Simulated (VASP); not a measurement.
# SnSb (Stistaite) (R-3m) in VASP: a series of runs, part 2 of 2

VASP 6.6.1. The steps go on from the part before.

## 4. Single point, PBE (volume scaled by 0.98)

INCAR reads:

```
SYSTEM = SnSb
PREC = Accurate ; ENCUT = 520
EDIFF = 1E-6 ; ISMEAR = -1
SIGMA = 0.05 ; LREAL = .FALSE.
LASPH = .TRUE. ; NELM = 60
ALGO = Fast ; ISIF = 2
LWAVE = .FALSE. ; LCHARG = .TRUE.
GGA = PE ; LELF = .TRUE.
LVHAR = .TRUE. ; NBANDS = 16
```

KPOINTS reads:

```
Automatic mesh
0
G
  8 8 8
  0 0 0
```

POSCAR reads:

```
SnSb
1.0
    2.1389617989      1.2349301704      3.5497617903
   -2.1389617989      1.2349301704      3.5497617903
    0.0000000000     -2.4698603407      3.5497617903
Sb Sn
1 1
Direct
    0.5000000000      0.5000000000      0.5000000000
    0.0000000000      0.0000000000      0.0000000000
```

Potentials or basis: VASP PAW PBE potentials, release 64 (Sb, Sn_d).

Command:

```
$ cat potpaw_PBE.64/Sb/POTCAR potpaw_PBE.64/Sn_d/POTCAR > POTCAR
$ mpirun -np 1 vasp_std > vasp.out
```

OUTCAR:

```text
SYSTEM = SnSb
   PREC = Accurate
   ENCUT = 520
   EDIFF = 1E-6
   ISMEAR = -1
   LREAL = .FALSE.
   LASPH = .TRUE.
   NELM = 60
   ISIF = 2
   GGA = PE

 ion  position               nearest neighbor table
   1  0.500  0.500  0.500-   2 3.04   2 3.04   2 3.04   2 3.04   2 3.04   2 3.04
   2  0.000  0.000  0.000-   1 3.04   1 3.04   1 3.04   1 3.04   1 3.04   1 3.04

  LATTYP: Found a trigonal (rhomboedric) cell.
 ALAT       =     4.3244674667
 COS(alpha) =     0.5107049933

  Lattice vectors:

 A1 = (   2.1389617989,   1.2349301704,   3.5497617903)
 A2 = (  -2.1389617989,   1.2349301704,   3.5497617903)
 A3 = (   0.0000000000,  -2.4698603407,   3.5497617903)

Analysis of symmetry for initial positions (statically):
=====================================================================
 Subroutine PRICEL returns:
 Original cell was already a primitive cell.

 Routine SETGRP: Setting up the symmetry group for a
 trigonal (rhombohedral) supercell.

 Subroutine GETGRP returns: Found 12 space group operations
 (whereof 12 operations were pure point group operations)
 out of a pool of 12 trial point group operations.

The static configuration has the point symmetry D_3d.

Analysis of symmetry for dynamics (positions and initial velocities):
=====================================================================
 Subroutine PRICEL returns:
 Original cell was already a primitive cell.

 Routine SETGRP: Setting up the symmetry group for a
 trigonal (rhombohedral) supercell.

 Subroutine GETGRP returns: Found 12 space group operations
 (whereof 12 operations were pure point group operations)
 out of a pool of 12 trial point group operations.

The dynamic configuration has the point symmetry D_3d.

 Subroutine INISYM returns: Found 12 space group operations
 (whereof 12 operations are pure point group operations),
 and found     1 'primitive' translations

----------------------------------------------------------------------------------------

                                     Primitive cell

  volume of cell :      56.2595

  direct lattice vectors                    reciprocal lattice vectors
     2.138961799  1.234930170  3.549761790     0.233758265  0.134960397  0.093903015
    -2.138961799  1.234930170  3.549761790    -0.233758265  0.134960397  0.093903015
     0.000000000 -2.469860341  3.549761790     0.000000000 -0.269920795  0.093903015

  length of vectors
     4.324467467  4.324467467  4.324467467     0.285788404  0.285788404  0.285788404

  position of ions in fractional coordinates (direct lattice)
     0.500000000  0.500000000  0.500000000
     0.000000000  0.000000000  0.000000000

  ion indices of the primitive-cell ions
   primitive index   ion index
                 1           1
                 2           2

----------------------------------------------------------------------------------------

 KPOINTS: Automatic mesh

Automatic generation of k-mesh.
 Grid dimensions read from file:
 generate k-points for:    8    8    8

 Generating k-lattice:

  Cartesian coordinates                     Fractional coordinates (reciprocal lattice)
     0.029219783  0.016870050  0.011737877     0.125000000  0.000000000  0.000000000
    -0.029219783  0.016870050  0.011737877     0.000000000  0.125000000  0.000000000
     0.000000000 -0.033740099  0.011737877     0.000000000  0.000000000  0.125000000

  Length of vectors
     0.035723550  0.035723550  0.035723550

  Shift w.r.t. Gamma in fractional coordinates (k-lattice)
     0.000000000  0.000000000  0.000000000

 Subroutine IBZKPT returns following result:
 ===========================================

 Found     65 irreducible k-points:

 Following reciprocal coordinates:
            Coordinates               Weight
  0.000000  0.000000  0.000000      1.000000
  0.125000  0.000000  0.000000      6.000000
  0.250000  0.000000  0.000000      6.000000
  0.375000  0.000000  0.000000      6.000000
  0.500000  0.000000  0.000000      3.000000
  0.125000  0.125000  0.000000      6.000000
[... 16 lines left out ...]
  0.250000  0.125000  0.125000      6.000000
  0.375000  0.125000  0.125000      6.000000
 [... further k-points ...]
   k-points           NKPTS =     65   k-points in BZ     NKDIM =     65   number of bands    NBANDS=     16
   number of dos      NEDOS =    301   number of ions     NIONS =      2
   total plane-waves  NPLWV =  32768
   dimension x,y,z NGX =    32 NGY =   32 NGZ =   32
   dimension x,y,z NGXF=    64 NGYF=   64 NGZF=   64
   ions per type =               1   1
   NGX,Y,Z   is equivalent  to a cutoff of  12.30, 12.30, 12.30 a.u.
   NGXF,Y,Z  is equivalent  to a cutoff of  24.60, 24.60, 24.60 a.u.
 SYSTEM =  SnSb
   PREC   = accura    normal or accurate (medium, high low for compatibility)
   ISTART =      0    job   : 0-new  1-cont  2-samecut
   ICHARG =      2    charge: 1-file 2-atom 10-const
   ISPIN  =      1    spin polarized calculation?
   LNONCOLLINEAR =      F non collinear calculations
   LSORBIT =      F    spin-orbit coupling
   LASPH  =      T    aspherical Exc in radial PAW
   ENCUT  =  520.0 eV  38.22 Ry    6.18 a.u.   8.04  8.04  8.04*2*pi/ulx,y,z
   NELM   =     60;   NELMIN=  2; NELMDL= -5     # of ELM steps
   EDIFF  = 0.1E-05   stopping-criterion for ELM
   LREAL  =      F    real-space projection
   EDIFFG = 0.1E-04   stopping-criterion for IOM
   NSW    =      0    number of steps for IOM
   IBRION =     -1    ionic relax: 0-MD 1-quasi-New 2-CG
   NFREE  =      0    steps in history (QN), initial steepest desc. (CG)
   ISIF   =      2    stress and relaxation
   ISYM   =      2    0-nonsym 1-usesym 2-fastsym
   POTIM  = 0.5000    time-step for ionic-motion
   TEBEG  =    0.0;   TEEND  =   0.0 temperature during run
   PSTRESS=    0.0 pullay stress
   NELECT =      19.0000    total number of electrons
   NUPDOWN=      -1.0000    fix difference up-down
   EMIN   =  10.00;   EMAX   =-10.00  energy-range for DOS
   EFERMI =   0.00;   METHOD = LEGACY
   ISMEAR =    -1;   SIGMA  =   0.05  broadening in eV -4-tet -1-fermi 0-gaus
   EFERMI_NEDOS =   21; number of points for ismear=-14 and -15
   IALGO  =     68    algorithm
   IMIX   =      4    mixing-type and parameters
     AMIX     =   0.40;   BMIX     =  1.00
     AMIX_MAG =   1.60;   BMIX_MAG =  1.00
  volume/ion in A,a.u.               =      28.13       189.83
  Fermi-wavevector in a.u.,A,eV,Ry     =   1.140059  2.154399 17.683968  1.299735
  Thomas-Fermi vector in A             =   2.276762
   LORBIT       =      0    0 simple, 1 ext, 2 COOP (PROOUT), +10 PAW based schemes
   GGA     = PE    functional components
   LHFCALC =     F    Hartree Fock is set to
   AEXX    =    0.0000 exact exchange contribution
   IVDW    =     0    specifies the selected vdW correction
   LEPSILON=     F    determine dielectric tensor
   LRPA    =     F    only Hartree local field effects (RPA)
 non-spin polarized calculation
 RMM-DIIS sequential band-by-band and
  energy-cutoff  :      520.00
  volume of cell :       56.26
 maximum number of plane-waves:      1534
   NGX = 17   NGY = 17   NGZ = 17

 number of electron      18.9999995 magnetization

 Free energy of the ion-electron system (eV)
  ---------------------------------------------------
  ext. energy  EPLUGINS =         0.00000000
  ---------------------------------------------------
  free energy    TOTEN  =        -7.94588339 eV

  energy without entropy =       -7.94060773  energy(sigma->0) =       -7.94324556

 E-fermi :   7.5290     XC(G=0):  -9.9753

 val. band max:        7.4712584286   @ k =   0.5000   0.5000   0.5000
 cond. band min:       7.6081145057   @ k =  -0.2500   0.1250  -0.0000
 fundamental gap:      0.1368560771
 Fermi energy:         7.5289723482

 k-point     1 :       0.0000    0.0000    0.0000
  band No.  band energies     occupation
      1     -13.8434      2.00000
      2     -13.8434      2.00000
      3     -13.8270      2.00000
      4     -13.8270      2.00000
      5     -13.8269      2.00000
      6      -4.3048      2.00000
[... 8 lines left out ...]
     15      13.0569      0.00000
     16      13.0569      0.00000
[... 419 lines left out ...]
 k-point    24 :       0.3750    0.1250    0.1250
  band No.  band energies     occupation
      1     -13.8500      2.00000
      2     -13.8485      2.00000
      3     -13.8252      2.00000
      4     -13.8211      2.00000
      5     -13.8197      2.00000
      6      -3.1912      2.00000
[... 8 lines left out ...]
     15      14.2708      0.00000
     16      16.4504      0.00000

 [... further k-points ...]

------------------------ aborting loop because EDIFF is reached ----------------------------------------

  FORCE on cell =-STRESS in cart. coord.  units (eV):
  Direction    XX          YY          ZZ          XY          YZ          ZX
  --------------------------------------------------------------------------------------
  -------------------------------------------------------------------------------------
  Total        1.1341299      1.1341299      0.8449539     -0.0000000      0.0000000     -0.0000000
  in kB       32.2981380     32.2981380     24.0628843     -0.0000000      0.0000000     -0.0000000
  external PRESSURE =      29.5530534 kB  Pullay stress =       0.0000000 kB

 VOLUME and BASIS-vectors are now :
 -----------------------------------------------------------------------------
  energy-cutoff  :      520.00
  volume of cell :       56.26
      direct lattice vectors                 reciprocal lattice vectors
     2.138961799  1.234930170  3.549761790     0.233758265  0.134960397  0.093903015
    -2.138961799  1.234930170  3.549761790    -0.233758265  0.134960397  0.093903015
     0.000000000 -2.469860341  3.549761790     0.000000000 -0.269920795  0.093903015

 POSITION                                       TOTAL-FORCE (eV/Angst)
 -----------------------------------------------------------------------------------
      0.00000      0.00000      5.32464         0.000000     -0.000000      0.000000
      0.00000      0.00000      0.00000        -0.000000      0.000000     -0.000000
 -----------------------------------------------------------------------------------
    total drift:                               -0.000000     -0.000000     -0.000000

  FREE ENERGIE OF THE ION-ELECTRON SYSTEM (eV)
  ---------------------------------------------------
  free  energy   TOTEN  =        -7.9458833938 eV

  energy  without entropy=       -7.9406077273  energy(sigma->0) =       -7.94324556
```

It took 45 s on 1 thread of Intel Xeon Platinum 8488C (Sapphire Rapids), shared host; peak memory 0.21 GiB.

What came out:

```
Free energy            : -7.9459 eV
Pressure               : 3.0 GPa
Band gap on the k mesh : none (metal or under the smearing width)
```

## 5. Single point, PBE

INCAR reads:

```
SYSTEM = SnSb
PREC     = Accurate       ! precision mode
ENCUT    = 520            ! plane-wave cutoff, eV
EDIFF    = 1E-6           ! SCF threshold, eV
ISMEAR   = -1             ! smearing method
SIGMA    = 0.05           ! smearing width, eV
LREAL    = .FALSE.        ! projectors in reciprocal space
LASPH    = .TRUE.         ! aspherical terms in the spheres
NELM     = 60             ! most SCF steps
ALGO     = Normal         ! electronic algorithm
ISIF     = 2              ! what is computed and relaxed
LWAVE    = .FALSE.        ! write WAVECAR
LCHARG   = .FALSE.        ! write CHGCAR
GGA      = PE             ! functional
NBANDS   = 16             ! bands
```

KPOINTS is that of step 4.

POSCAR reads:

```
SnSb
1.0
    2.1534146819      1.2432745463      3.5737473948
   -2.1534146819      1.2432745463      3.5737473948
    0.0000000000     -2.4865490925      3.5737473948
Sb Sn
1 1
Direct
    0.5000000000      0.5000000000      0.5000000000
    0.0000000000      0.0000000000      0.0000000000
```

Command:

```
$ cat potpaw_PBE.64/Sb/POTCAR potpaw_PBE.64/Sn_d/POTCAR > POTCAR
$ mpirun -np 1 vasp_std > vasp.out
```

Wall time 44 s (1 thread of Intel Xeon Platinum 8488C (Sapphire Rapids), shared host); peak memory 0.21 GiB.

Results (log left out):

* Free energy: -7.9629 eV
* Pressure: 1.7 GPa
* Band gap on the k mesh: none (metal or under the smearing width)

Stress tensor (GPa, compression positive):
```
2.01 0.00 0.00
0.00 2.01 0.00
0.00 0.00 1.21
```

Levels at points of the mesh, in eV from the Fermi level:
```tsv
k point	band 8	band 9	band 10	band 11	band 12	band 13
(0.00, 0.00, 0.00)	-0.86	-0.66	-0.66	4.63	4.63	4.69
(0.50, 0.00, 0.00)	-0.18	-0.11	0.91	1.00	1.31	1.65
(0.50, 0.50, 0.00)	-5.09	-2.90	-2.77	2.60	6.89	6.93
(0.50, 0.50, 0.50)	-0.04	-0.04	1.07	1.07	1.45	1.81
```

## 6. Single point, LDA (volume scaled by 0.92)

INCAR reads:

```
SYSTEM = SnSb
  PREC = Accurate
  ENCUT = 520
  EDIFF = 1E-6
  ISMEAR = -1
  SIGMA = 0.1
  LREAL = .False.
  LASPH = .True.
  NELM = 100
  ALGO = Normal
  ISIF = 2
  LWAVE = .False.
  LCHARG = .True.
  GGA = CA
  LELF = .True.
  LVHAR = .True.
  NBANDS = 16
```

KPOINTS reads:

```
regular mesh
0
Gamma
  8 8 8
  0 0 0
```

POSCAR reads:

```
SnSb
1.0
    2.0943870600      1.2091949329      3.4757867833
   -2.0943870600      1.2091949329      3.4757867833
    0.0000000000     -2.4183898658      3.4757867833
Sb Sn
1 1
Direct
    0.5000000000      0.5000000001      0.5000000000
    0.0000000000      0.0000000000      0.0000000000
```

Potentials or basis: VASP PAW LDA potentials, release 64 (Sb, Sn_d).

Command:

```
$ cat potpaw_LDA.64/Sb/POTCAR potpaw_LDA.64/Sn_d/POTCAR > POTCAR
$ mpirun -np 1 vasp_std > vasp.out
```

It took 19 s on 1 thread of Intel Xeon Platinum 8488C (Sapphire Rapids), shared host; peak memory 0.19 GiB.

Results (log left out):

```yaml
Free_energy: -9.3410 eV
Pressure: 3.1 GPa
Band_gap_on_the_k_mesh: none (metal or under the smearing width)
```

Stress tensor (GPa, compression positive):
```
3.31 0.00 0.00
0.00 3.31 0.00
0.00 0.00 2.69
```

Levels at points of the mesh, in eV from the Fermi level:
| k point | band 8 | band 9 | band 10 | band 11 | band 12 | band 13 |
| --- | --- | --- | --- | --- | --- | --- |
| (0.00, 0.00, 0.00) | -0.99 | -0.78 | -0.78 | 4.81 | 4.81 | 4.87 |
| (0.50, 0.00, 0.00) | -0.23 | -0.16 | 0.81 | 0.91 | 1.36 | 1.83 |
| (0.50, 0.50, 0.00) | -5.51 | -3.24 | -3.10 | 2.39 | 7.35 | 7.39 |
| (0.50, 0.50, 0.50) | -0.09 | -0.09 | 0.99 | 0.99 | 1.52 | 2.01 |

The run has no spin-orbit coupling, so splittings on Sb are missing.

## 7. Summary

| level | potentials or basis | cell | k mesh | smearing | gap on the mesh (eV) | pressure (GPa) |
| --- | --- | --- | --- | --- | --- | --- |
| RPBE+D3(BJ) | VASP PAW PBE potentials, release 64 (Sb, Sn_d) | as given | 6 × 6 × 6 | gaussian 0.025 eV | none | -13.4 |
| PBE+D3(BJ) | VASP PAW PBE potentials, release 64 (Sb, Sn_d) | as given | 5 × 5 × 5 | methfessel-paxton 0.15 eV | none | -1.0 |
| PBE | VASP PAW PBE potentials, release 64 (Sb, Sn_d) | volume scaled by 0.98 | 8 × 8 × 8 | fermi-dirac 0.05 eV | none | 3.0 |
| PBE | VASP PAW PBE potentials, release 64 (Sb, Sn_d) | as given | 8 × 8 × 8 | fermi-dirac 0.05 eV | none | 1.7 |
| LDA | VASP PAW LDA potentials, release 64 (Sb, Sn_d) | volume scaled by 0.92 | 8 × 8 × 8 | fermi-dirac 0.1 eV | none | 3.1 |

Alike in all rows: task single point; no spin polarisation; cutoff (eV) 520.

Caveats: pairwise dispersion overbinds metals, which lowers pressure and volume (some runs); the PAW data sets were made with another functional, which shifts forces and pressure a little (some runs).

Absolute energies hang on the potentials; compare differences alone.
